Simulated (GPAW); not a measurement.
# ErBi (Fm-3m) in GPAW: reference runs

Reference runs on ErBi: the cell as given.

Everything below comes from runs of GPAW 26.7.0. Logs are shortened: lines on timing, memory, paths and dates and some standing lists are left out, and cuts for length are marked. The log counts tension as positive stress, the text compression.

### 1 The structure

Symmetry: Fm-3m, No. 225, cubic system. The conventional cell has a = 6.186 Å, b = 6.186 Å, c = 6.186 Å, α = 90.00°, β = 90.00°, γ = 90.00°. Around Bi (site symmetry m-3m) lie 6 Er at 3.09 Å. Er (site symmetry m-3m) is surrounded by 6 Bi at 3.09 Å.

### 2 Single point, PBE, collinear spin, ferromagnetic start

Contents of run.py:

```python
from ase import Atoms
from ase.dft.bandgap import bandgap
from ase.io import write
from ase.units import Bohr, GPa
from gpaw import GPAW, PW
from gpaw.elf import elf_from_dft_calculation

atoms = Atoms(['Bi', 'Er'],
              cell=[[0.0, 3.093, 3.093],
                    [3.093, 0.0, 3.093],
                    [3.093, 3.093, 0.0]],
              scaled_positions=[[0.0, 0.0, 0.0],
                                [0.5, 0.5, 0.5]],
              pbc=True)
atoms.set_initial_magnetic_moments([0.0, 3.0])

calc = GPAW(mode=PW(800),
            xc='PBE',
            kpts={'size': (8, 8, 8), 'gamma': True},
            occupations={'name': 'fermi-dirac', 'width': 0.05},
            nbands=34,
            convergence={'density': 1e-05, 'energy': 1e-05},
            maxiter=150,
            txt='gpaw.txt')
atoms.calc = calc
energy = atoms.get_potential_energy()
forces = atoms.get_forces()
stress = atoms.get_stress()
calc.write('gs.gpw')
write('result.traj', atoms)
print(f'Energy: {energy:.6f} eV')
print('Forces (eV/A):')
print(forces.round(4))
print('Stress (GPa):', (stress / GPa).round(3))
print('Moments:', calc.get_magnetic_moments().round(3))
print('Fermi level:', round(calc.get_fermi_level(), 4), 'eV')
print(f'Gap: {bandgap(calc)[0]:.4f} eV, direct: {bandgap(calc, direct=True)[0]:.4f} eV')

# fields on the real-space grid
write('density.cube', atoms, data=calc.get_pseudo_density() * Bohr**3)
write('potential.cube', atoms, data=calc.get_electrostatic_potential())
write('spin.cube', atoms, data=(calc.get_pseudo_density(spin=0) - calc.get_pseudo_density(spin=1)) * Bohr**3)
write('elf.cube', atoms, data=elf_from_dft_calculation(calc).data)
```

Potentials or basis: GPAW PAW data sets (gpaw-data 1.2.1), pw.

Launch:

```console
> OMP_NUM_THREADS=1 python run.py
```

gpaw.txt:

```text
__  _  _
 | _ |_)|_||  |
 |__||  | ||/\| - 26.7.0

Input parameters:
  mode=PW(ecut=800.0),
  convergence={'density': 1e-05, 'energy': 1e-05},
  kpts=MonkhorstPack(size=(8, 8, 8), gamma=True),
  maxiter=150,
  nbands=34,
  occupations=Occupations(name='fermi-dirac', width=0.05),
  xc=XC(name='PBE')

Diagonalizing LCAO Hamiltonian
Converting LCAO to pw mode

                Er

       Bi

Atoms  # Å, Bohr magnetons
|   | symbol |        x |        y |        z |    initial magnetic moments |
|---|--------|----------|----------|----------|-----------------------------|
| 0 |     Bi | 0.000000 | 0.000000 | 0.000000 | ( 0.0000,  0.0000,  0.0000) |
| 1 |     Er | 3.093000 | 3.093000 | 3.093000 | ( 0.0000,  0.0000,  3.0000) |

Unit cell  # Å
| periodic |        x |        y |        z |  lengths |    angles |
|----------|----------|----------|----------|----------|-----------|
|      yes | 0.000000 | 3.093000 | 3.093000 | 4.374163 | 60.000000 |
|      yes | 3.093000 | 0.000000 | 3.093000 | 4.374163 | 60.000000 |
|      yes | 3.093000 | 3.093000 | 0.000000 | 4.374163 | 60.000000 |

Number of symmetries: 48
[... 51 lines left out ...]

BZ-sampling:
  Number of BZ points: 512
  Number of IBZ points: 29

  Monkhorst-Pack size: [8, 8, 8]
  Monkhorst-Pack shift: [0.0625, 0.0625, 0.0625]

K-points  # in reciprocal-cell coordinates
|     |                                coordinates |     weight |
|-----|--------------------------------------------|------------|
|   0 | (  0.00000000,   0.00000000,   0.00000000) | 0.00195312 |
|   1 | (  0.12500000,   0.12500000,   0.00000000) | 0.01171875 |
|   2 | (  0.12500000,   0.12500000,   0.12500000) | 0.01562500 |
|   3 | (  0.25000000,   0.12500000,   0.12500000) | 0.02343750 |
|   4 | (  0.25000000,   0.25000000,   0.00000000) | 0.01171875 |
|   5 | (  0.25000000,   0.25000000,   0.12500000) | 0.04687500 |
|   6 | (  0.25000000,   0.25000000,   0.25000000) | 0.01562500 |
|   7 | (  0.37500000,   0.25000000,  -0.37500000) | 0.04687500 |
|   8 | (  0.37500000,   0.25000000,   0.12500000) | 0.04687500 |
|   9 | (  0.37500000,   0.25000000,   0.25000000) | 0.04687500 |
| ... |                                            |            |
|  28 | (  0.50000000,   0.50000000,   0.50000000) | 0.00781250 |

Plane wave coefficients: 3071
Cutoff: 800.0 eV

Spin-components: 2 (collinear spins)
Bands:           34
Projectors:      14
Spin-degeneracy: 1
Datatype:        complex128

Parallelization:
  kpt:    1
  domain: 1
  band:   1

Density:
  Valence electrons: 37.0
  Components: 2
  Grid points: [30 30 30]
  Charge: 0.0  # |e|

Potential:
  Grid points: [30 30 30]

species:
  Bi:
    name:    Bismuth
    Z:       83.0
    valence: 15
    core:    68
    charge:  0.0  # [|e|]
    compensation charges:
      type: gauss
      rc: 0.38  # [Å]
      lmax: 2
    cutoffs:
      filter: 2.23  # [Å]
      core: 2.33  # [Å]
    projectors
    | kind |    occ | energy [eV] | rcut [Å] |
    |------|--------|-------------|----------|
    |   6s |  2.000 |     -14.385 |    1.286 |
    |   6p |  3.000 |      -4.580 |    1.275 |
    |   5d | 10.000 |     -27.119 |    1.349 |
    |    s |        |      12.827 |    1.286 |
    |    p |        |      22.631 |    1.275 |
    |    d |        |       0.093 |    1.349 |

    Using partial waves for Bi as LCAO basis

  Er:
    name:    Erbium
    Z:       68.0
    valence: 22
    core:    46
    charge:  0.0  # [|e|]
    compensation charges:
      type: gauss
      rc: 0.35  # [Å]
      lmax: 2
    cutoffs:
      filter: 1.16  # [Å]
      core: 1.71  # [Å]
    projectors
    | kind |    occ | energy [eV] | rcut [Å] |
    |------|--------|-------------|----------|
    |   5s |  2.000 |     -51.863 |    1.164 |
    |   6s |  2.000 |      -3.832 |    1.164 |
    |   5p |  6.000 |     -26.385 |    1.164 |
    |   6p |  0.000 |      -1.134 |    1.164 |
    |   5d |  0.000 |      -0.915 |    1.164 |
    |   4f | 12.000 |      -3.131 |    1.164 |
    |    d |        |      26.296 |    1.164 |
    |    f |        |      24.080 |    1.164 |

    Using partial waves for Er as LCAO basis

Reference energy: -940945.212659  # eV

eigensolver:
  PPCG
  Converge bands: occupied
  niter=2

density mixing:
  MSR1-Mixer
  Pratt-step length: 0.05
  Maximum mixing coefficient: 0.75
  Old densities: 10
  SVD Regularization: 0.005
  Good broyden scale: 1.0
  Trust region scale: 1.0
  Backstep threshold: 4.0
  History deletion threshold: 6.0
  Fourier metric: weight=20.0, sigma=0.015

occupation numbers:
  Fermi-Dirac:
    width: 0.0500  # eV

poisson solver:
  ecut: 6400.0  # eV

xc functional:
  name: PBE with 2 nearest neighbor stencil

convergence criteria:
- Maximum integral of absolute [dens]ity change: 1e-05 electrons / valence electron
- Maximum [total energy] change in last 3 cyles: 1e-05 eV / valence electron
- Maximum integral of absolute [eigenst]ate change: 4e-08 eV^2 / valence electron
maximum number of iterations: 150

SCF iterations
|iter     | |      energy | eigst |  dens |  magmom |
|---------|-|-------------|-------|-------|---------|
|iter:   1| |  -22.757083 | +0.25 |       |  +2.8278|
|iter:   2| |  -12.295846 | -1.26 | -0.65 |  +2.7008|
|iter:   3| | -143.739154 | +0.28 | -0.70 |  +1.3849|
|iter:   4| |  -13.089581 | +0.64 | -0.19 |  +1.1357|
|iter:   5| |   -8.538073 | -0.79 | -0.62 |  +1.9616|
|iter:   6| |   -8.472344 | -2.29 | -1.18 |  +2.1180|
|iter:   7| |   -8.511469 | -3.19 | -1.39 |  +2.3285|
|iter:   8| |   -8.536741 | -3.63 | -1.72 |  +2.4975|
|iter:   9| |   -8.539448 | -3.86 | -1.98 |  +2.5829|
|iter:  10| |   -8.539906 | -4.75 | -2.45 |  +2.6032|
|iter:  11| |   -8.540113 | -5.12 | -2.86 |  +2.6109|
|iter:  12| |   -8.540166c| -6.64 | -3.08 |  +2.6040|
|iter:  13| |   -8.540180c| -5.88 | -3.15 |  +2.5902|
|iter:  14| |   -8.540235c| -6.42 | -3.44 |  +2.5928|
|iter:  15| |   -8.540070c| -7.06 | -3.79 |  +2.5924|
|iter:  16| |   -8.540066c| -7.70c| -4.43 |  +2.5925|
|iter:  17| |   -8.540066c| -8.23c| -5.06c|  +2.5926|

Converged in 17 steps
Energy contributions relative to reference atoms: (reference = -940945.212659)

Energy contributions:
  Kinetic:         -32.923447
  Coulomb:          31.279101
  Zero:             -0.620431
  External:          0.000000
  Xc:               -6.182063
  Entropy:          -0.186451
  Spinorbit:         0.000000
  ----------------------------
  Free energy:      -8.633292
  Extrapolated:     -8.540066

dipole moment: (-24.035611, -24.035611, -24.035611)  # |e|*Ang

Total magnetic moment: (0.000000, 0.000000, 2.592624)

Local magnetic moments
|        x |        y |        z |
|----------|----------|----------|
| 0.000000 | 0.000000 | 0.022331 |  # Bi   0
| 0.000000 | 0.000000 | 2.480586 |  # Er   1

Fermi level: 7.542
Eigenvalues  # (at kpt = [0.000, 0.000, 0.000])
| band index |      eig [eV] | occ [0-1] |      eig [eV] | occ [0-1] |
|------------|---------------|-----------|---------------|-----------|
|          0 |       -41.426 |     1.000 |       -40.348 |     1.000 |
|        ... |               |           |               |           |
|          9 |        -3.380 |     1.000 |        -3.327 |     1.000 |
|         10 |         5.437 |     1.000 |         7.229 |     0.998 |
|         11 |         5.437 |     1.000 |         7.229 |     0.998 |
|         12 |         5.437 |     1.000 |         7.229 |     0.998 |
|         13 |         5.609 |     1.000 |         7.443 |     0.880 |
|         14 |         5.609 |     1.000 |         7.520 |     0.611 |
[... 8 lines left out ...]
|         23 |        10.746 |     0.000 |        10.930 |     0.000 |
|         24 |        10.746 |     0.000 |        10.980 |     0.000 |
|        ... |               |           |               |           |
|         33 |        24.522 |     0.000 |        24.695 |     0.000 |

No gap
No difference between direct/indirect transitions

Forces  # eV/Ang
|        x |        y |       z |
|----------|----------|---------|
| -0.00000 | -0.00000 | 0.00000 |  # Bi   0
| -0.00000 |  0.00000 | 0.00000 |  # Er   1

Stress tensor  # eV/Ang^3
|         x |         y |         z |
|-----------|-----------|-----------|
| -0.033576 |  0.000000 |  0.000000 |
|  0.000000 | -0.033576 |  0.000000 |
|  0.000000 |  0.000000 | -0.033576 |

# Writing to gs.gpw (mode='')
```

It took 3.4 min on 1 thread of Arm Neoverse V2, shared host; peak memory 0.33 GiB.

What came out:

- Free energy: -8.6333 eV
- Pressure: 5.4 GPa
- Band gap on the k mesh: none (metal or under the smearing width)
- Net moment: 2.59 μB per cell
- Site moments: Bi +0.02; Er +2.48 μB

Caveat: one-centre terms of the f shell are cut off; the magnetic or orbital state may not be the lowest; spin-orbit coupling is left out, which moves the levels of the heavy elements; without U or exact exchange the f levels are misplaced, which can close gaps and shift moments and volumes.
